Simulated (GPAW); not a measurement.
The system is TiSe.

```
CELL_PARAMETERS angstrom
4.17836 0.00000 0.00000
0.00000 4.17836 0.00000
0.00000 0.00000 5.98442
ATOMIC_POSITIONS crystal
Se 0.00000 0.50000 0.76056
Se 0.50000 0.00000 0.23944
Ti 0.00000 0.00000 0.00000
Ti 0.50000 0.50000 0.00000
```

The cell comes from a database or a generator and needn't be the stable form of this composition.

| Item | Value |
| --- | --- |
| Program | GPAW 26.7.0 |
| Task | relaxation of cell and atoms |
| Functional | PBEsol |
| Dispersion | D3 |
| Potentials or basis | PAW data sets generated in the run's folder for this functional |
| Cutoff | 600 eV |
| Basis | pw |
| k mesh | 5 × 5 × 4 |
| Occupations | fermi-dirac, width 0.05 eV |
| Spin | no spin polarisation |

At the start: pressure -4.5 GPa; volume 26.12 Å³/atom.

Problem. Where does the relaxation end?

Solution. Over 11 steps the energy falls by 58.6 meV/atom and the volume is 21.12 Å³/atom (-19.1 %); space group P4/nmm (No. 129, to 0.05 Å).

Step by step:
```tsv
step	energy change (eV)	largest force (eV/Å)	pressure (GPa)	volume (Å³)
1	0.0000	0.2823	-4.49	104.48
2	-0.0220	0.1580	-3.86	103.66
3	-0.0681	0.4661	-0.47	99.60
4	-0.0735	0.4445	-0.51	99.35
5	-0.1418	0.1321	0.37	88.80
6	-0.1543	0.0479	-0.14	90.77
7	-0.1587	0.0366	-0.17	90.82
8	-0.2209	0.0534	-0.45	89.06
9	-0.2362	0.0803	-0.08	86.00
10	-0.2351	0.0479	0.06	84.83
11	-0.2344	0.0156	0.03	84.48
```

Final structure:
```cif
data_structure
_symmetry_space_group_name_H-M 'P 1'
_symmetry_Int_Tables_number 1
_cell_length_a 4.0985
_cell_length_b 4.0985
_cell_length_c 5.0296
_cell_angle_alpha 90.000
_cell_angle_beta 90.000
_cell_angle_gamma 90.000
_cell_volume 84.48
loop_
_atom_site_label
_atom_site_type_symbol
_atom_site_fract_x
_atom_site_fract_y
_atom_site_fract_z
_atom_site_occupancy
Se1 Se 0.00000 0.50000 0.71671 1
Se2 Se 0.50000 0.00000 0.28329 1
Ti1 Ti 0.00000 0.00000 0.00000 1
Ti2 Ti 0.50000 0.50000 0.00000 1
```

Caveat: the real-space grid changes only in steps as the cell moves; the volume moved by over 15 % at a fixed basis, so the end points are rough.

The PBEsol+D3 cell relaxation behind this (4 atoms in its input) took 2.6 min on one thread of AMD EPYC 9R45 (Zen 5). The host was shared with other jobs.
